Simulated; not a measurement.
# InP (P6_3mc): a series of runs

Runs on InP. Level: PBEsol. Tasks: band structure.

Everything below comes from runs of the program. Logs are shortened: lines on timing, memory, paths and dates and some standing lists are left out, and cuts for length are marked.

## Step 1: The crystal as given

It takes space group P6_3mc (No. 186, hexagonal). The conventional cell has a = 4.168 Å, b = 4.168 Å, c = 6.840 Å, α = 90.00°, β = 90.00°, γ = 120.00°. In (site symmetry 3m) is surrounded by 4 P at 2.55 to 2.56 Å. Around P (site symmetry 3m) lie 4 In at 2.55 to 2.56 Å.

Measurements of this composition are mostly on another form, of space group No. 216.

## Step 2: Band structure, PBEsol

The input, input.yaml:

```yaml
crystal:
  lattice:
    - [4.1681106533, 0.0, 0.0]
    - [-2.0840553266, 3.6096897115, 0.0]
    - [0.0, 0.0, 6.83999007]
  atoms:
    - { symbol: In, position: [0.3333333333, 0.6666666667, 0.00019625] }
    - { symbol: In, position: [0.6666666667, 0.3333333333, 0.50019625] }
    - { symbol: P, position: [0.3333333333, 0.6666666667, 0.37480475] }
    - { symbol: P, position: [0.6666666667, 0.3333333333, 0.87480475] }
kpoints:
  mp_grid: { grid: [7, 7, 4] }
  band_path:
    path:
      - [0.0, 0.0, 0.0]
      - [0.5, 0.0, 0.0]
      - [0.3333333333, 0.3333333333, 0.0]
      - [0.0, 0.0, 0.0]
      - [0.0, 0.0, 0.5]
      - [0.5, 0.0, 0.5]
      - [0.3333333333, 0.3333333333, 0.5]
      - [0.0, 0.0, 0.5]
    npoints: 12
scf:
  occupations: { method: fermi_dirac, width: 0.05 }
hamiltonian:
  xc: pbesol
  pseudopotentials: { kind: all_electron, datasets: crystal }
output:
  forces: true
  stress: true
  eigenvalues: true
```

Potentials or basis: all-electron PAW datasets made for the crystal.

Run with:

```bash
$ dft run input.yaml --threads 2 --pin off --max-ram 8192MiB --backend cpu --events-out ev --progress --plain --runs-dir out
```

The program printed:

```text
Warning: RAYON_NUM_THREADS=2 ignored (pool sized by the plan → 2); use --threads N
hamiltonian.pseudopotentials.datasets: crystal makes datasets for this crystal and solves the spheres of its atoms anew in each pass: cutoff 240.0 eV, the density's 960.0 eV; for an error of 0.50 meV an atom under PBE, 2.0 meV for the cell; an energy difference from a run of another recipe may be off by several times the error for the cell, under r2SCAN by more, where some 0.1 meV an atom stays at smaller errors; P in spheres of 1.175 Å, 5 of its electrons in bands; In in spheres of 1.376 Å, 13 of its electrons in bands, 8 on its site; only band paths and densities of states list, in semicore columns, the levels of the semicore shells that are solved separately: 4s of In, 4p of In
Engine: dft, x86_64-unknown-linux-gnu
Pseudopotentials: kind: all_electron
Pseudopotential: In, paw, valence charge 21, recommended cutoff 240 eV (normal), crystal/all_electron/pbesol/scalar/gaussian/In, Koelling and Harmon's equation, gaussian nucleus
Pseudopotential: P, paw, valence charge 5, recommended cutoff 240 eV (normal), crystal/all_electron/pbesol/scalar/gaussian/P, Koelling and Harmon's equation, gaussian nucleus
Functional definition: PBEsol
  exchange = pbesol_x
  correlation = pbesol_c
Crystal: 4 atoms, lattice volume = 102.912 Å³
Basis set: ecut = 240 eV, 869 PW (Γ), exchange–correlation on 48×48×72 points (8 copies of the dense FFT grid, shifted against one another)
Bands: 22, of which v1, the nominal top of the filled ones, is band 18 counted from 1 (17 counted from 0)
Symmetry: 12 space group operations
Space group: P63mc (ITA 186), of the structure as read, at distance tolerance 4.7e-5 Å
k-points: 24 of 196 (time reversal used)
Non-local potential: In, projectors of the file, l = 0: 1, l = 1: 1, l = 2: 2
Non-local potential: P, projectors of the file, l = 0: 1, l = 1: 1
PAW form: soft (Blöchl's): semilocal exchange-correlation on the pseudo side does not see the compensation charge
PAW one-centre angular grid: In, 590 points (default); XC on its mesh's 1869 points in the sphere
PAW one-centre angular grid: P, 110 points (default); XC on its mesh's 1939 points in the sphere
Initial density: superposition of atomic densities (neutral atoms: chi_scale 0, normalization atom)
Initial wavefunctions: pseudopotential atomic-orbital guess
Functional: x = pbesol(κ = 0.804, μ = 0.12345679012345678), c = pbesol(β = 0.046)
iter 1 solved again at ethr=6.77e-3 eV; its pass at ethr=1.00e-1 eV (dr2=2.44e0 eV) is discarded
SCF iter   1: F=—  HF=-338535.295016 eV  |F-HF|=—  |Δ(HF+E_count)|=         —  Δρ=3.67e-2  dr2=2.45e0  ethr=6.77e-3  ⟨swp⟩=3.0  Hψ=2670  notcnv=0
preconditioner: auto → Resta (q_TF=auto, 2.290 Å⁻¹)  ε∞=4.0  [insulator: Δε(μ)=0.908 eV  Ē_g=12.635 eV  σ=0.050 eV  W_gap=1.00  n_scr=22 (ndim 8)  ℏωp=22.0 eV  f_vac=0.000  D(μ)=0.00/eV (n_scr^D=0)  ε∞_Penn≈4.0]
SCF iter   2: F=—  HF=-338534.722952 eV  |F-HF|=—  |Δ(HF+E_count)|=   5.72e-1  Δρ=1.79e-2  dr2=4.38e-1  ethr=6.77e-3  ⟨swp⟩=3.0  Hψ=1220  notcnv=0
iter 3 solved again at ethr=8.39e-5 eV; its pass at ethr=1.22e-3 eV (dr2=3.02e-2 eV) is discarded
SCF iter   3: F=—  HF=-338534.623790 eV  |F-HF|=—  |Δ(HF+E_count)|=   9.92e-2  Δρ=5.40e-3  dr2=2.94e-2  ethr=8.39e-5  ⟨swp⟩=2.5  Hψ=2562  notcnv=0  defer=10
SCF iter   4: F=—  HF=-338534.622077 eV  |F-HF|=—  |Δ(HF+E_count)|=   1.71e-3  Δρ=1.47e-3  dr2=3.11e-3  ethr=8.17e-5  ⟨swp⟩=3.2  Hψ=1294  notcnv=0  defer=5
SCF iter   5: F=—  HF=-338534.624869 eV  |F-HF|=—  |Δ(HF+E_count)|=   2.79e-3  Δρ=5.78e-4  dr2=5.94e-4  ethr=8.64e-6  ⟨swp⟩=3.1  Hψ=1276  notcnv=0  defer=3
SCF iter   6: F=—  HF=-338534.625288 eV  |F-HF|=—  |Δ(HF+E_count)|=   4.19e-4  Δρ=3.04e-4  dr2=1.76e-4  ethr=1.65e-6  ⟨swp⟩=2.5  Hψ=1232  notcnv=0  defer=3
SCF iter   7: F=—  HF=-338534.625490 eV  |F-HF|=—  |Δ(HF+E_count)|=   2.01e-4  Δρ=6.08e-5  dr2=5.58e-6  ethr=4.90e-7  ⟨swp⟩=3.0  Hψ=1164  notcnv=0
SCF iter   8: F=—  HF=-338534.625500 eV  |F-HF|=—  |Δ(HF+E_count)|=   1.01e-5  Δρ=1.87e-5  dr2=4.80e-7  ethr=1.55e-8  ⟨swp⟩=3.2  Hψ=1323  notcnv=0
SCF iter   9: F=-338534.625500 eV  HF=-338534.625500 eV  |F-HF|=7.22e-9  |Δ(HF+E_count)|=   4.02e-7  Δρ=3.28e-6  dr2=1.41e-8  ethr=1.33e-9  ⟨swp⟩=3.0  Hψ=1158  notcnv=0
SCF 1 converged in 9 iterations: F = -338534.625496 eV  dr2 = 1.41e-8
  Residual-converged pass: ⟨swp⟩=4.0  Hψ=1436  notcnv=0  max |occ|·‖R‖ = 6.4e-6 eV (tolerance 6.7e-6 eV)  dr2=1.47e-8  dr2_onsite=7.13e-9  max |Δocc| = 2.3e-11
NSCF: frozen V_eff on 85 k-points
SCF converged after 9 iterations
Free energy (F): -338534.625496 eV
Harris-Foulkes:  -338534.625496 eV  (|F-HF|=7.22e-9)
Internal energy: -338534.625457 eV  (E = F + TS)
E sigma→0 (E₀):  -338534.625477 eV
Entropy (-TS):   -0.000040 eV (-0.010 meV/atom)
Past the cutoff: the bands carry plane waves up to 1.75 times it, of which those up to 1.5 times it add -0.000313 eV an atom, each by itself; the spheres take 0.000485 eV an atom off the energy for waves past 1.75 times it
By the cutoff:   a pressure is off by up to 0.008 GPa (1.2 times the spheres' own share and the shells' term, over an atom's volume, and 0.004 GPa: a bound that held against runs at twice the plane waves)
Past the cutoffs: a stress includes 0.0022 GPa for waves and charges beyond them, in addition to the slope of what the spheres take
In the spheres:  the bands' charges fall short by 5.3e-6 e at most (sound up to 1e-3), those of shells solved beside the bands by 5.3e-8 e (sound up to 5e-4)
Fermi energy:    9.022086 eV
--- Per-component energies (eV) ---
  E_band       = -41.766363
  E_kinetic    = 335.041654
  E_local      = -7635.339120  (includes V_loc(G=0)·N_el)
  E_nonlocal   = 558.783523
  E_hartree    = 3691.665820
  E_xc         = -199.750042
  E_vxc        = -253.422401  (∫ρ·V_xc dr)
  E_paw        = -344221.310123  (= ΣΔE_a)
  E_vpaw       = -14983.896565  (= ΣTr[D̂ρ^β])
  E_ewald      = -5617.444071
  E_smearing   = -0.000040  (= −TS)
  E_closure    = 14553.726902  (closes the sum)
  Σ components = -338534.625496   (vs F -338534.625496, Δ=0.00e0)
  The terms above E_closure are by the made datasets' own strengths, without shells solved beside the bands.
--- Forces (eV/Å), atoms counted from 1 ---
  atom   1  In     0.00000000    -0.00000000    -0.00279335
  atom   2  In    -0.00000000     0.00000000    -0.00279335
  atom   3  P     -0.00000000    -0.00000000     0.00278260
  atom   4  P      0.00000000     0.00000000     0.00278260
  max |Σ_I F_I| component: 2.15e-5 eV/Å
--- Stress (GPa, compression-positive) ---
       -0.887738      -0.000000       0.000000
       -0.000000      -0.887738       0.000000
        0.000000      -0.000000      -0.906347
  P = ⅓ Tr σ = -0.8939 GPa (-8.939 kbar)
  It holds what live shells' own plane waves past their cutoff add
--- Band table (eV; the first three rows and the last of 24) ---
  k-point 0: bands = ["-5.5534", "-5.4402", "-5.4338", "-5.4338", "-5.4126", "-5.4126", "-5.3116", "-5.3116", "-5.2793", "-5.2793", "-2.7267", "-1.0431", "2.9911", "7.7045", "7.7045", "8.6152", "8.7216", "8.7216", "9.2800", "9.8187"]
  k-point 1: bands = ["-5.5372", "-5.4573", "-5.4314", "-5.4314", "-5.4164", "-5.4164", "-5.3062", "-5.3062", "-5.2834", "-5.2834", "-2.5540", "-1.4155", "3.6726", "7.0582", "7.8303", "7.8303", "8.5429", "8.5429", "9.9792", "10.3929"]
  k-point 2: bands = ["-5.4977", "-5.4977", "-5.4246", "-5.4246", "-5.4246", "-5.4246", "-5.2941", "-5.2941", "-5.2941", "-5.2941", "-2.0686", "-2.0686", "5.2157", "5.2157", "8.1612", "8.1612", "8.1612", "8.1612", "10.3930", "10.3930"]
  k-point 23: bands = ["-5.5737", "-5.5737", "-5.3837", "-5.3837", "-5.3767", "-5.3767", "-5.3052", "-5.3052", "-5.2914", "-5.2914", "-0.6097", "-0.6097", "3.1294", "3.1294", "5.6671", "5.6671", "7.2297", "7.2297", "11.1681", "11.1681"]
```

It took 59 s on 2 threads of Intel Xeon at 2.50GHz (Skylake/Cascade Lake), shared host; peak memory 0.78 GiB.

What came out:

| Item | Value |
| --- | --- |
| Free energy | -338534.6255 eV |
| Pressure | -0.9 GPa |
| Band gap on the k mesh | 0.56 eV, direct |
| Band gap along the path | 0.56 eV, direct |

Forces in eV/Å, atoms in the order of the input:
```
In   0.000  0.000 -0.003
In   0.000  0.000 -0.003
P    0.000  0.000  0.003
P    0.000  0.000  0.003
```

Levels at the corners of the path, in eV from the valence-band top:
```
point  band 15  band 16  band 17  band 18  band 19  band 20  band 21  band 22
    Γ    -1.02    -0.11     0.00     0.00     0.56     1.10     3.88     3.88
    M    -3.47    -2.31    -1.95    -0.99     1.75     2.43     3.58     4.69
    K    -3.87    -2.54    -2.54    -2.30     2.50     4.19     4.19     6.16
    Γ    -1.02    -0.11     0.00     0.00     0.56     1.10     3.88     3.88
    A    -0.56    -0.56    -0.56    -0.56     1.67     1.67     4.47     4.47
    L    -1.80    -1.80    -1.74    -1.74     1.66     1.66     3.21     3.21
    H    -3.22    -3.22    -1.44    -1.44     2.43     2.43     4.55     4.55
    A    -0.56    -0.56    -0.56    -0.56     1.67     1.67     4.47     4.47
```

Caveat: spin-orbit coupling is left out, which moves the levels of the heavy elements.

## Step 3: Band structure, PBEsol

input.yaml: that of step 2 with these lines changed.

```diff
@@ -27,3 +27,6 @@
   xc: pbesol
-  pseudopotentials: { kind: all_electron, datasets: crystal }
+  pseudopotentials:
+    kind: all_electron
+    lapw: { basis_error: 0.002 }
+    dirac_shells: { In: ["3p", "3d"], P: ["2p"] }
 output:
```

Potentials or basis: all-electron LAPW, inner shells corrected to Dirac's equation.

Run with:

```bash
$ dft run input.yaml --threads 2 --pin off --max-ram 8192MiB --backend cpu --events-out ev --progress --plain --runs-dir out
```

The program printed:

```text
Warning: RAYON_NUM_THREADS=2 ignored (pool sized by the plan → 2); use --threads N
[... 62 lines left out ...]
--- Band table (eV; the first three rows and the last of 24) ---
  k-point 0: bands = ["-158.5897", "-158.5897", "-109.3306", "-109.3306", "-109.3274", "-109.3274", "-109.3274", "-109.3274", "-106.0961", "-106.0961", "-64.6230", "-64.6228", "-64.6225", "-64.6225", "-64.6224", "-64.6224", "-5.5535", "-5.4404", "-5.4339", "-5.4339", "-5.4127", "-5.4127", "-5.3118", "-5.3118", "-5.2795", "-5.2795", "-2.7261", "-1.0424", "2.9918", "7.7052", "7.7052", "8.6159", "8.7223", "8.7223", "9.2809", "9.8196", "12.5992", "12.5992", "12.8904", "14.0978", "14.0978"]
  k-point 1: bands = ["-158.5897", "-158.5897", "-109.3306", "-109.3306", "-109.3274", "-109.3274", "-109.3274", "-109.3274", "-106.0961", "-106.0961", "-64.6229", "-64.6228", "-64.6224", "-64.6224", "-64.6224", "-64.6224", "-5.5373", "-5.4574", "-5.4316", "-5.4316", "-5.4165", "-5.4165", "-5.3063", "-5.3063", "-5.2835", "-5.2835", "-2.5533", "-1.4149", "3.6733", "7.0590", "7.8311", "7.8311", "8.5437", "8.5437", "9.9801", "10.3937", "12.7528", "12.7563", "12.7563", "13.7732", "13.7732"]
  k-point 2: bands = ["-158.5897", "-158.5897", "-109.3306", "-109.3306", "-109.3274", "-109.3274", "-109.3274", "-109.3274", "-106.0961", "-106.0961", "-64.6229", "-64.6229", "-64.6224", "-64.6224", "-64.6224", "-64.6224", "-5.4978", "-5.4978", "-5.4248", "-5.4248", "-5.4248", "-5.4248", "-5.2942", "-5.2942", "-5.2942", "-5.2942", "-2.0679", "-2.0679", "5.2165", "5.2165", "8.1620", "8.1620", "8.1620", "8.1620", "10.3939", "10.3939", "13.1932", "13.1932", "13.1932", "13.1932", "13.7819"]
  k-point 23: bands = ["-158.5897", "-158.5897", "-109.3306", "-109.3306", "-109.3274", "-109.3274", "-109.3274", "-109.3274", "-106.0961", "-106.0961", "-64.6229", "-64.6229", "-64.6226", "-64.6226", "-64.6225", "-64.6225", "-5.5738", "-5.5738", "-5.3838", "-5.3838", "-5.3768", "-5.3768", "-5.3053", "-5.3053", "-5.2915", "-5.2915", "-0.6090", "-0.6090", "3.1302", "3.1302", "5.6679", "5.6679", "7.2305", "7.2305", "11.1690", "11.1690", "13.3077", "13.3077", "14.0259", "14.0259", "15.3736"]
```

bands.tsv:

```text
# k_distance	band_0	band_1	band_2	band_3	band_4	band_5	band_6	band_7	band_8	band_9	band_10	band_11	band_12	band_13	band_14	band_15	band_16	band_17	band_18	band_19	band_20	band_21	band_22	band_23	band_24	band_25	band_26	band_27	band_28	band_29	band_30	band_31	band_32	band_33	band_34	band_35	band_36	band_37	band_38	band_39	band_40
[... 97 lines left out ...]
5.214826	-167.612611	-167.612611	-118.353466	-118.353466	-118.350291	-118.350291	-118.350291	-118.350291	-115.119028	-115.119028	-73.645773	-73.645773	-73.645327	-73.645327	-73.645327	-73.645327	-14.520661	-14.520661	-14.447647	-14.447647	-14.447647	-14.447647	-14.317109	-14.317109	-14.317109	-14.317109	-11.090824	-11.090824	-3.806435	-3.806435	-0.860907	-0.860907	-0.860907	-0.860907	1.371017	1.371017	4.170278	4.170278	4.170278	4.170278	4.758979
```

Run time: 57 s. Hardware: 2 threads of Intel Xeon at 2.50GHz (Skylake/Cascade Lake), shared host; peak memory 0.41 GiB.

Results:

- Free energy: -338618.2760 eV
- Pressure: -0.9 GPa
- Band gap on the k mesh: 0.56 eV, direct
- Band gap along the path: 0.56 eV, direct

Forces in eV/Å, atoms in the order of the input:
```
In   0.000  0.000 -0.003
In   0.000  0.000 -0.003
P    0.000  0.000  0.003
P    0.000  0.000  0.003
```

Levels at the corners of the path, in eV from the valence-band top:
| point | band 30 | band 31 | band 32 | band 33 | band 34 | band 35 | band 36 | band 37 | band 38 | band 39 |
| --- | --- | --- | --- | --- | --- | --- | --- | --- | --- | --- |
| Γ | -1.02 | -1.02 | -0.11 | 0.00 | 0.00 | 0.56 | 1.10 | 3.88 | 3.88 | 4.17 |
| M | -4.89 | -3.47 | -2.31 | -1.95 | -0.99 | 1.75 | 2.43 | 3.58 | 4.69 | 5.49 |
| K | -5.26 | -3.87 | -2.54 | -2.54 | -2.30 | 2.50 | 4.19 | 4.19 | 6.16 | 6.16 |
| Γ | -1.02 | -1.02 | -0.11 | 0.00 | 0.00 | 0.56 | 1.10 | 3.88 | 3.88 | 4.17 |
| A | -3.51 | -0.56 | -0.56 | -0.56 | -0.56 | 1.67 | 1.67 | 4.47 | 4.47 | 4.47 |
| L | -5.69 | -1.80 | -1.80 | -1.74 | -1.74 | 1.66 | 1.66 | 3.21 | 3.21 | 6.50 |
| H | -5.67 | -3.22 | -3.22 | -1.44 | -1.44 | 2.43 | 2.43 | 4.55 | 4.55 | 5.48 |
| A | -3.51 | -0.56 | -0.56 | -0.56 | -0.56 | 1.67 | 1.67 | 4.47 | 4.47 | 4.47 |

Caveat: spin-orbit coupling is left out, which moves the levels of the heavy elements.
